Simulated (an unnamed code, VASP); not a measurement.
**Cross-check of RbCaH3 between VASP and the unnamed code**

One calculation is typed for both programs; each brings its own data sets. How far apart do they land? The cell is taken from a series of runs on this material, whose earlier steps may have relaxed, scaled, displaced or heated it; both programs get it as it stands.

Program: the unnamed code. Level of theory: plane waves, with VASP 6.6.1 beside it; HSE06 with D3(BJ). Results are calculated unless marked as measured.

## (1) Set-up

Symmetry: Pm-3m, No. 221, cubic system. Conventional cell: a = 4.422 Å, b = 4.422 Å, c = 4.422 Å, α = 90.00°, β = 90.00°, γ = 90.00°. Nearest to Rb lie 12 H at 3.13 Å. Ca has 6 H at 2.21 Å nearest. Nearest to H lie 2 Ca at 2.21 Å and 8 H at 3.13 Å and 4 Rb at 3.13 Å. Farther neighbours are not listed.

## (2) VASP: single point, HSE06 with D3(BJ)

A single point takes one fixed geometry, so differences don't come from the geometry; what else differs is listed under the comparison.

Lines of VASP's logs that name or quote its potential files are left out.

The run reads the wave functions of an earlier VASP run, which isn't shown here.

Input file INCAR:

```
SYSTEM = RbCaH3
PREC = Accurate
ENCUT = 400
EDIFF = 1E-06
NELM = 100
ISMEAR = 0
SIGMA = 0.01
LREAL = .FALSE.
ALGO = Normal
LHFCALC = .TRUE.
AEXX = 0.25
GGA = PE
HFSCREEN = 0.208
IVDW = 12
VDW_S6 = 1
VDW_S8 = 2.31
VDW_A1 = 0.383
VDW_A2 = 5.685
LASPH = .TRUE.
NBANDS = 17
PRECFOCK = Fast
LORBIT = 11
LWAVE = .FALSE.
LCHARG = .FALSE.
KPAR = 8
ISIF = 2
```

Input file POSCAR:

```
RbCaH3
1.0
    4.4223613928      0.0000000000      0.0000000000
    0.0000000000      4.4223613928      0.0000000000
    0.0000000000      0.0000000000      4.4223613928
Rb Ca H
1 1 3
Direct
    0.0000000000      0.0000000000      0.0000000000
    0.5000000000      0.5000000000      0.5000000000
    0.0000000000      0.5000000000      0.5000000000
    0.5000000000      0.0000000000      0.5000000000
    0.5000000000      0.5000000000      0.0000000000
```

Input file KPOINTS:

```
Automatic mesh
0
Gamma
4 4 4
0 0 0
```

Potentials, in the order of the species: Rb_sv, Ca_sv and H (PBE family, release 64).

Launch:

```console
$ mpirun -np 8 vasp_std
```

Numbers of over 12 decimals in the logs are rounded to 6 here.

The program printed:

```text
[banner, memory and clock lines left out]
running    8 mpi-ranks, on    1 nodes
 distrk:  each k-point on    1 cores,    8 groups
 distr:  one band on    1 cores,    1 groups

 POSCAR found type information on POSCAR RbCaH
 POSCAR found :  3 types and       5 ions
|                                                                             |
|           W    W    AA    RRRRR   N    N  II  N    N   GGGG   !!!           |
|           W    W   A  A   R    R  NN   N  II  NN   N  G    G  !!!           |
|           W    W  A    A  R    R  N N  N  II  N N  N  G       !!!           |
|           W WW W  AAAAAA  RRRRR   N  N N  II  N  N N  G  GGG   !            |
|           WW  WW  A    A  R   R   N   NN  II  N   NN  G    G                |
|           W    W  A    A  R    R  N    N  II  N    N   GGGG   !!!           |
|                                                                             |
|     For optimal performance we recommend to set                             |
|       NCORE = 2 up to number-of-cores-per-socket                            |
|     NCORE specifies how many cores store one orbital (NPAR=cpu/NCORE).      |
|     This setting can greatly improve the performance of VASP for DFT.       |
|     The default, NCORE=1 might be grossly inefficient on modern             |
|     multi-core architectures or massively parallel machines. Do your        |
|     Unfortunately you need to use the default for GW and RPA                |
|     calculations (for HF NCORE is supported but not extensively tested      |
|     yet).                                                                   |
|                                                                             |

 LDA part: xc-table for (Slater+PW92), standard interpolation
 found WAVECAR, reading the header
 POSCAR, INCAR and KPOINTS ok, starting setup
 FFT: planning ... GRIDC
 FFT: planning ... GRID_SOFT
 FFT: planning ... GRID
 reading WAVECAR
 the WAVECAR file was read successfully
 initial charge from wavefunction
 entering main loop
       N       E                     dE             d eps       ncg     rms          rms(c)
DAV:   1    -0.166483728460E+02   -0.16648E+02   -0.46095E-01   396   0.443E+00    0.806E-01
DAV:   2    -0.166532612849E+02   -0.48884E-02   -0.15902E-02   501   0.771E-01    0.522E-01
DAV:   3    -0.166527025953E+02    0.55869E-03   -0.13942E-03   510   0.271E-01    0.323E-01
DAV:   4    -0.166525721463E+02    0.13045E-03   -0.57846E-04   495   0.152E-01    0.199E-01
DAV:   5    -0.166525760303E+02   -0.38840E-05   -0.19156E-04   576   0.735E-02    0.124E-01
DAV:   6    -0.166525858291E+02   -0.97988E-05   -0.32522E-05   448   0.310E-02    0.784E-02
DAV:   7    -0.166525908490E+02   -0.50199E-05   -0.79223E-06   376   0.172E-02    0.497E-02
DAV:   8    -0.166525933008E+02   -0.24519E-05   -0.21196E-06   354   0.111E-02    0.317E-02
DAV:   9    -0.166525943938E+02   -0.10929E-05   -0.79505E-07   335   0.703E-03    0.201E-02
DAV:  10    -0.166525949150E+02   -0.52122E-06   -0.33263E-07   270   0.456E-03
   1 F= -.17588832E+02 E0= -.17588832E+02  d E =-.749089-144
```

From OUTCAR (step 2):

```text
ion  position               nearest neighbor table
   1  0.000  0.000  0.000-   3 3.13   4 3.13   5 3.13   3 3.13   4 3.13   3 3.13   5 3.13   3 3.13
                             4 3.13   5 3.13   4 3.13   5 3.13   2 3.83   2 3.83   2 3.83   2 3.83
   2  0.500  0.500  0.500-   1 3.83   1 3.83   1 3.83   1 3.83   1 3.83   1 3.83   1 3.83   1 3.83

  LATTYP: Found a simple cubic cell.
 ALAT       =     4.4223613928

 Subroutine GETGRP returns: Found 48 space group operations
 (whereof 48 operations were pure point group operations)

The static configuration has the point symmetry O_h .

 Found     10 irreducible k-points:

   k-points           NKPTS =     10   k-points in BZ     NKDIM =     64   number of bands    NBANDS=     17

   dimension x,y,z NGX =    30 NGY =   30 NGZ =   30
   dimension x,y,z NGXF=    60 NGYF=   60 NGZF=   60

   ENCUT  =  400.0 eV  29.40 Ry    5.42 a.u.   7.21  7.21  7.21*2*pi/ulx,y,z

   NELECT =      22.0000    total number of electrons

 k-points in reciprocal lattice and weights: Automatic mesh
   0.00000000  0.00000000  0.00000000       0.016
   0.25000000  0.00000000  0.00000000       0.094
   0.50000000  0.00000000  0.00000000       0.047
   0.25000000  0.25000000  0.00000000       0.188
   0.50000000  0.25000000  0.00000000       0.188
   0.50000000  0.50000000  0.00000000       0.047
   0.25000000  0.25000000  0.25000000       0.125
   0.50000000  0.25000000  0.25000000       0.188
   0.50000000  0.50000000  0.25000000       0.094
   0.50000000  0.50000000  0.50000000       0.016

  exchange ACFDT corr.  =         0.00000000  see jH, gK, PRB 81, 115126

 average (electrostatic) potential at core
       1 -34.2044       2 -43.0954       3 -29.5873       4 -29.5873       5 -29.5873

 E-fermi :  -1.5629

 k-point     1 :       0.0000    0.0000    0.0000
  band No.  band energies     occupation
    ...
      7     -11.5838      2.00000
      8     -11.5838      2.00000
      9      -4.9000      2.00000
     10      -2.2356      2.00000
     11      -2.2356      2.00000
     12       6.3292      0.00000
     13       6.3292      0.00000
     14       6.3292      0.00000
     15       7.2641      0.00000
     16       7.2641      0.00000
    ...

 k-point     2 :       0.2500    0.0000    0.0000
  band No.  band energies     occupation
    ...
      7     -11.5760      2.00000
      8     -11.5760      2.00000
      9      -4.3208      2.00000
     10      -2.1921      2.00000
     11      -2.1040      2.00000
     12       5.9909      0.00000
     13       5.9909      0.00000
     14       6.0506      0.00000
     15       6.1756      0.00000
     16       6.5360      0.00000
    ...

 k-point     3 :       0.5000    0.0000    0.0000
  band No.  band energies     occupation
    ...
      7     -11.5681      2.00000
      8     -11.5681      2.00000
      9      -3.4261      2.00000
     10      -2.5081      2.00000
     11      -1.9611      2.00000
     12       5.3856      0.00000
     13       5.7421      0.00000
     14       5.7421      0.00000
     15       6.1751      0.00000
     16       6.2648      0.00000
    ...

 Edisp (eV)   -0.93624

  Total       0.08348     0.08348     0.08348    -0.00000     0.00000     0.00000
  in kB       1.54637     1.54637     1.54637    -0.00000     0.00000     0.00000
  external pressure =        1.55 kB  Pullay stress =        0.00 kB

  energy-cutoff  :      400.00
  volume of cell :       86.49
      direct lattice vectors                 reciprocal lattice vectors
     4.422361393  0.000000000  0.000000000     0.226123537  0.000000000  0.000000000
     0.000000000  4.422361393  0.000000000     0.000000000  0.226123537  0.000000000
     0.000000000  0.000000000  4.422361393     0.000000000  0.000000000  0.226123537

 POSITION                                       TOTAL-FORCE (eV/Angst)
 -----------------------------------------------------------------------------------
      0.00000      0.00000      0.00000         0.000000      0.000000      0.000000
      2.21118      2.21118      2.21118         0.000000      0.000000      0.000000
      0.00000      2.21118      2.21118         0.000000      0.000000      0.000000
      2.21118      0.00000      2.21118         0.000000      0.000000      0.000000
      2.21118      2.21118      0.00000         0.000000      0.000000      0.000000
 -----------------------------------------------------------------------------------
    total drift:                               -0.000001     -0.000001     -0.000000

  FREE ENERGIE OF THE ION-ELECTRON SYSTEM (eV)
  ---------------------------------------------------
  free  energy   TOTEN  =       -17.5888315871 eV

  energy  without entropy=      -17.5888315871  energy(sigma->0) =      -17.58883159

 total charge
# of ion       s       p       d       tot
------------------------------------------
    1        1.944   5.410   0.025   7.379
    2        2.044   5.877   0.204   8.126
    3        0.544   0.001   0.000   0.545
    4        0.544   0.001   0.000   0.545
    5        0.544   0.001   0.000   0.545
--------------------------------------------------
tot          5.621  11.289   0.229  17.139

[... 3 further parts left out ...]
```

The run ends at a pressure of 0.15 GPa.

## (3) the unnamed code: single point, HSE06 with D3(BJ)

The unnamed code runs on its default PAW (the set named soft_2) files.

The same cell, functional and mesh now go to the unnamed code.

Input file input.yaml:

```yaml
crystal:
  lattice:
    - [4.4223613928, 0.0, 0.0]
    - [0.0, 4.4223613928, 0.0]
    - [0.0, 0.0, 4.4223613928]
  atoms:
    - { symbol: Rb, position: [0.0, 0.0, 0.0] }
    - { symbol: Ca, position: [0.5, 0.5, 0.5] }
    - { symbol: H, position: [0.0, 0.5, 0.5] }
    - { symbol: H, position: [0.5, 0.0, 0.5] }
    - { symbol: H, position: [0.5, 0.5, 0.0] }
kpoints:
  mp_grid: { grid: [4, 4, 4] }
hamiltonian:
  xc: hse06
  dispersion: d3bj
scf:
  occupations: { method: fixed }
  n_extra_bands: 5
  lower_state_search: "off"
  convergence: { dr2_threshold: 1.0e-09 }
output:
  eigenvalues: true
basis:
  ecutwfc: 650
```

Launch:

```console
$ dft run input.yaml --threads 4 --pin off --max-ram 18432MiB --backend cpu --events-out ev --progress --plain --runs-dir out
```

The program printed:

```text
scf.n_extra_bands = 5 over 11 filled bands (N_el = 22.0): the run solves 16 bands
Engine: dft, aarch64-unknown-linux-gnu
Pseudopotentials: kind: paw
Pseudopotential: Rb, paw, valence charge 9, recommended cutoff 420 eV (normal), Rb.paw
Pseudopotential: Ca, paw, valence charge 10, recommended cutoff 420 eV (normal), Ca.paw
Pseudopotential: H, paw, valence charge 1, recommended cutoff 420 eV (normal), H.paw
Functional definition: HSE06
  parameter a = 0.25
  parameter omega = 0.11/bohr
  exchange = pbe_x - a*pbe_x_sr(omega) + a*exact_x_sr(omega)
  correlation = pbe_c
davidson cushion auto → on  (no smearing: the cushion is to keep the highest requested band from converging to the state above it; pin scf.eigensolver.cushion to override)
Crystal: 5 atoms, lattice volume = 86.489 Å³
Basis set: ecut = 650 eV, 3239 PW (Γ)
Bands: 16, of which v1, the nominal top of the filled ones, is band 11 counted from 1 (10 counted from 0)
Symmetry: 48 space group operations
Space group: Pm-3m (ITA 221), of the structure as read, at distance tolerance 4.4e-5 Å
k-points: 10 of 64
Non-local potential: Rb, projectors of the file, l = 0: 3, l = 1: 2, l = 2: 2
Non-local potential: Ca, projectors of the file, l = 0: 3, l = 1: 2, l = 2: 2
Non-local potential: H, projectors of the file, l = 0: 2, l = 1: 1
PAW form: soft (Blöchl's): semilocal exchange-correlation on the pseudo side does not see the compensation charge
PAW frozen core: Rb, regenerated for the run's functional, and the local potential with it (the file was generated under x = pbe(κ = 0.804, μ = 0.219515), c = pbe(β = 0.066725))
PAW frozen core: Ca, regenerated for the run's functional, and the local potential with it (the file was generated under x = pbe(κ = 0.804, μ = 0.219515), c = pbe(β = 0.066725))
PAW one-centre angular grid: Rb, 110 points (default); XC on 64 Gauss nodes
PAW one-centre angular grid: Ca, 110 points (default); XC on 64 Gauss nodes
PAW one-centre angular grid: H, 110 points (default); XC on 64 Gauss nodes
Initial density: superposition of atomic densities (neutral atoms: chi_scale 0, normalization atom), corrected by the library's trained network
Initial wavefunctions: pseudopotential atomic-orbital guess
Functional: x = pbe(κ = 0.804, μ = 0.219515), c = pbe(β = 0.066725), warm-up for x = pbe(κ = 0.804, μ = 0.219515) + 0.25 (exact − pbe) at short range (hse, ω = 0.207870 Å⁻¹), c = pbe(β = 0.066725); HSE06 as pw.x's `hse` composes it (authors' and Libxc's form: `xc: wpbeh`)
SCF iter   1: F=—  HF=-5134.645809 eV  |F-HF|=—  |Δ(HF+E_count)|=         —  Δρ=1.17e-3  dr2=1.03e-3  ethr=1.77e-3  ⟨swp⟩=2.9  Hψ=1295  notcnv=1
preconditioner: auto → none  [insulator: Δε(μ)=3.203 eV  Ē_g=10.749 eV  n_scr=18 (ndim 8)  ℏωp=13.8 eV  f_vac=0.000]
SCF iter   2: F=-5134.646006 eV  HF=-5134.645876 eV  |F-HF|=1.31e-4  |Δ(HF+E_count)|=   6.65e-5  Δρ=5.15e-4  dr2=1.13e-4  ethr=4.68e-6  ⟨swp⟩=5.1  Hψ=523  notcnv=0  defer=7
SCF 1 stopped early in 2 iterations: F = -5134.646006 eV  dr2 = 1.13e-4
  greatest PAW one-centre occupation: 0.995 electrons in one spin orbital (limit 2), on the Ca atom at site 1 (counted from 0), in its partial waves of l = 0
Initial density: handed on by an earlier stage of this run
Initial wavefunctions: those handed on with the density
Functional: x = pbe(κ = 0.804, μ = 0.219515) + 0.25 (exact − pbe) at short range (hse, ω = 0.207870 Å⁻¹), c = pbe(β = 0.066725); HSE06 as pw.x's `hse` composes it (authors' and Libxc's form: `xc: wpbeh`)
Exchange kernel: α = 0.2500, screened, ω = 0.2079 Å⁻¹, Wigner–Seitz truncation, v(0) = 1041.5919 eV·Å³, q-mesh 4×4×4, nearest image of the exchange supercell L = 17.69 Å, pair-density grid 24×24×24, without the augmentation charges, whose exchange is taken in its separable form by FFT convolution over the k-point mesh (sized by the pseudopotential files, 40×40×40 at the most), smooth part of the exact exchange by density-matrix convolution
Frozen-core exchange: fock
SCF iter   1: F=—  HF=-5138.183475 eV  |F-HF|=—  |Δ(HF+E_count)|=         —  Δρ=2.23e-3  dr2=4.87e-3  ethr=5.13e-6  ⟨swp⟩=8.6  Hψ=897  notcnv=0
preconditioner: auto → none  [insulator: Δε(μ)=4.407 eV  Ē_g=12.580 eV  n_scr=18 (ndim 8)  ℏωp=13.8 eV  f_vac=0.000]
SCF iter   2: F=—  HF=-5138.181844 eV  |F-HF|=—  |Δ(HF+E_count)|=   1.63e-3  Δρ=9.42e-4  dr2=7.68e-4  ethr=5.13e-6  ⟨swp⟩=5.3  Hψ=566  notcnv=0
SCF iter   3: F=—  HF=-5138.187178 eV  |F-HF|=—  |Δ(HF+E_count)|=   5.33e-3  Δρ=5.14e-4  dr2=2.55e-4  ethr=1.82e-6  ⟨swp⟩=5.7  Hψ=621  notcnv=0  defer=1
iter 4 solved again at ethr=3.30e-8 eV; its pass at ethr=1.13e-6 eV (dr2=7.26e-6 eV) is discarded
SCF iter   4: F=—  HF=-5138.187124 eV  |F-HF|=—  |Δ(HF+E_count)|=   5.44e-5  Δρ=1.16e-4  dr2=1.68e-5  ethr=3.30e-8  ⟨swp⟩=3.7  Hψ=886  notcnv=0
SCF iter   5: F=—  HF=-5138.187237 eV  |F-HF|=—  |Δ(HF+E_count)|=   1.14e-4  Δρ=7.87e-5  dr2=6.22e-6  ethr=3.30e-8  ⟨swp⟩=5.8  Hψ=619  notcnv=0
SCF iter   6: F=-5138.187235 eV  HF=-5138.187235 eV  |F-HF|=1.11e-8  |Δ(HF+E_count)|=   2.16e-6  Δρ=9.68e-6  dr2=1.94e-7  ethr=2.75e-8  ⟨swp⟩=3.5  Hψ=445  notcnv=0
SCF 2 stopped early in 6 iterations: F = -5138.187235 eV  dr2 = 1.94e-7
  greatest PAW one-centre occupation: 0.996 electrons in one spin orbital (limit 2), on the Ca atom at site 1 (counted from 0), in its partial waves of l = 0
hybrid outer 1: dexx = +6.190e-3 eV, tail = 4.76e-6 eV
Exchange kernel: α = 0.2500, screened, ω = 0.2079 Å⁻¹, Wigner–Seitz truncation, v(0) = 1041.5919 eV·Å³, q-mesh 4×4×4, nearest image of the exchange supercell L = 17.69 Å, pair-density grid 24×24×24, without the augmentation charges, whose exchange is taken in its separable form by FFT convolution over the k-point mesh (sized by the pseudopotential files, 40×40×40 at the most), smooth part of the exact exchange by density-matrix convolution
Frozen-core exchange: fock
SCF iter   1: F=—  HF=-5138.187246 eV  |F-HF|=—  |Δ(HF+E_count)|=         —  Δρ=2.90e-5  dr2=4.52e-7  ethr=1.08e-7  ⟨swp⟩=5.1  Hψ=491  notcnv=0
preconditioner: auto → none  [insulator: Δε(μ)=4.415 eV  Ē_g=12.543 eV  n_scr=18 (ndim 8)  ℏωp=13.8 eV  f_vac=0.000]
iter 2 solved again at ethr=1.03e-10 eV; its pass at ethr=1.90e-9 eV (dr2=2.26e-8 eV) is discarded
SCF iter   2: F=—  HF=-5138.187246 eV  |F-HF|=—  |Δ(HF+E_count)|=   1.77e-7  Δρ=1.22e-5  dr2=3.37e-8  ethr=1.03e-10  ⟨swp⟩=3.1  Hψ=888  notcnv=0
SCF iter   3: F=—  HF=-5138.187246 eV  |F-HF|=—  |Δ(HF+E_count)|=   1.11e-7  Δρ=3.13e-6  dr2=9.27e-9  ethr=1.03e-10  ⟨swp⟩=5.8  Hψ=556  notcnv=0  defer=9
SCF iter   4: F=-5138.187246 eV  HF=-5138.187246 eV  |F-HF|=0.00e0  |Δ(HF+E_count)|=   4.09e-9  Δρ=2.05e-7  dr2=2.19e-10  ethr=3.95e-11  ⟨swp⟩=4.3  Hψ=488  notcnv=0  defer=1
SCF 3 converged in 4 iterations: F = -5138.187246 eV  dr2 = 2.19e-10
hybrid outer 2: dexx = +1.490e-7 eV, tail = 1.92e-9 eV, Δε = 6.48e-4 eV (about 1.33e-5 eV left of the loop's levels)
the search or the solves at the SCF's close seem to have found levels that the self-consistency loop had missed (the run counts 3). By its estimate they hold under 1e-12 electrons; where the run keeps them, the occupations were computed again with them
hybrid SCF converged: 2 outer / 10 inner (+2 warm-up), last move |dexx| = 1.49e-7 eV, tail = 1.92e-9 eV
Stability not checked: this state was not tested for a lower state beside it, because the functional holds exact exchange (a hybrid, or Hartree-Fock), whose exchange loop this test does not read (fock_operator; see scf.lower_state_search)
Free energy (F): -5138.187246 eV
Frozen-core exchange: fock
Harris-Foulkes:  -5138.187246 eV  (|F-HF|=0.00e0)
Internal energy: -5138.187246 eV  (E = F + TS)
E sigma→0 (E₀):  -5138.187246 eV
Fermi energy:    1.812378 eV
--- Per-component energies (eV) ---
  E_band       = -283.898664
  E_kinetic    = 513.020671
  E_local      = -1370.110599  (includes V_loc(G=0)·N_el)
  E_nonlocal   = 239.893942
  E_hartree    = 409.321986
  E_xc         = -237.779380
  E_vxc        = -274.679630  (∫ρ·V_xc dr)
  E_exx        = -53.899558  (= α·E_x^exact, valence–valence)
  E_paw        = -3485.952744  (= ΣΔE_a)
  E_vpaw       = -102.867896  (= ΣTr[D̂ρ^β])
  E_aug_tail   = -0.000026  (compensation charges beyond the density's cutoff)
  E_ewald      = -1151.223742
  E_disp       = -0.936469  (pairwise vdW)
  E_core_change = -0.521328  (= ΣΔE_core)
  E_smearing   = -0.000000  (= −TS)
  E_closure    = -0.000000  (closes the sum)
  Σ components = -5138.187246   (vs F -5138.187246, Δ=0.00e0)
--- Band table (eV; the first three rows and the last of 10) ---
  k-point 0: bands = [... 7 lower, -8.0283, -1.3304, 1.3273, 1.3273, 9.8797, 9.8797, 9.8797, 10.8270, ... 1 higher]
  k-point 1: bands = [... 7 lower, -8.0205, -0.7540, 1.3684, 1.4581, 9.5408, 9.5408, 9.6041, 9.7370, ... 1 higher]
  k-point 2: bands = [... 7 lower, -8.0126, 0.1400, 1.0482, 1.6001, 8.9486, 9.2918, 9.2918, 9.7347, ... 1 higher]
  k-point 9: bands = [... 7 lower, -8.1850, 1.5438, 1.5438, 1.5438, 7.7806, 7.7806, 7.7806, 9.2618, ... 1 higher]
```

The job ended after 9.5 s (4 threads of Arm Neoverse V2, shared host; peak memory 2.2 GiB).

## (4) Comparison

Known differences besides the potentials themselves: exact exchange at q = 0 is treated differently, which shows on coarse meshes; VASP keeps PBE cores, the unnamed code makes them for the functional; fixed occupations in the unnamed code, narrow Gaussian smearing in VASP; the cutoff is 650 eV in the unnamed code and 400 eV in VASP; VASP takes a coarser grid for exact exchange (PRECFOCK = Fast). Total energies have different zeros and are not compared.

Compared:

```csv
quantity,unnamed code,VASP,difference
gap on the k mesh (eV),4.415,4.407,+0.008
```

A gap on the mesh is an upper bound, since the band edges may lie between its points.

## (5) Results

| Quantity | Value |
| --- | --- |
| difference in gap on the k mesh (single point, HSE06 with D3(BJ)) | 0.0076 eV |

In words: The difference in gap on the k mesh is 0.0076 eV (single point, HSE06 with D3(BJ)), within the 0.08 eV picked in this series as the mark of a large difference. Such differences can come from data sets, numerical settings and the points named under the comparisons, not from the functional's error against experiment.

[Lines on the potential files, build, host, timing and source positions are cut from VASP's logs without a mark.]

[Logs are printed without paths, hosts, clocks, repeated set-up lines and the standing remarks that a program may print on its own settings, such as how far it seeks lower states.]

[Hosts, paths, dates, database ids (printed as entryN), source tags and the programs' standing remarks are cut or masked in the printed files.]

[VASP runs that did not converge can be left out without a line of their own.]
